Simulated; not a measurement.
An input for the program (Pa):

input.yaml

```yaml
crystal:
  lattice:
    - [-1.9625, 1.9625, 1.619]
    - [1.9625, -1.9625, 1.619]
    - [1.9625, 1.9625, -1.619]
  atoms:
    - { symbol: Pa, position: [0.0, 0.0, 0.0] }
hamiltonian:
  xc: { exchange: pbe, correlation: none }
  pseudopotentials: { kind: paw_fr, xc_functional: lda, accuracy: standard }
magnetization:
  noncollinear: true
  spin_orbit: true
kpoints:
  mp_grid: { grid: [11, 11, 11] }
scf:
  occupations: { method: fermi_dirac, width: 0.05 }
output:
  forces: true
  stress: true
  eigenvalues: true
```

Potentials or basis: JTH PAW LDA.

Command:

```console
$ dft run input.yaml --threads 1 --pin off --max-ram 2560MiB --backend cpu --events-out ev --progress --plain --runs-dir out
```

Question: How does this run end?

Answer: The run stopped without a result. It printed:

Output:

```text
Error: no pseudopotential record for Pa at <dir> Nothing was run.
  By this build's list the table `kind: paw_fr`, `accuracy: standard` of `hamiltonian.pseudopotentials` has no Pa in this build's library.
Fix: take Pa from another table that serves this run, or name a record of your own for Pa alone.
  `kind` and `accuracy`, with `source`, `level` and `core` left out, under `hamiltonian.pseudopotentials` apply to every element of the deck. For LDA this build's library has files of Pa, which may not all serve this run, under
    kind: nc_fr    accuracy: standard
  To change Pa alone, name a record of the deck's `kind` or, where it states `paw_xc_argument: soft`, of `paw` (which the load resolves by j) under `hamiltonian.pseudopotentials.paw`, as `Pa: <path>` (`python -m dft.pseudopotential add <file.upf> <file.paw>` makes one from a UPF file).
  `python` is the interpreter of the environment that holds the engine's wheel, or a checkout's `.venv/bin/python`.
```

Cost: the run behind this lasted 0.02 s of wall time on one thread of Intel Xeon 6975P-C (Granite Rapids). The host was shared, and the program was a development build.
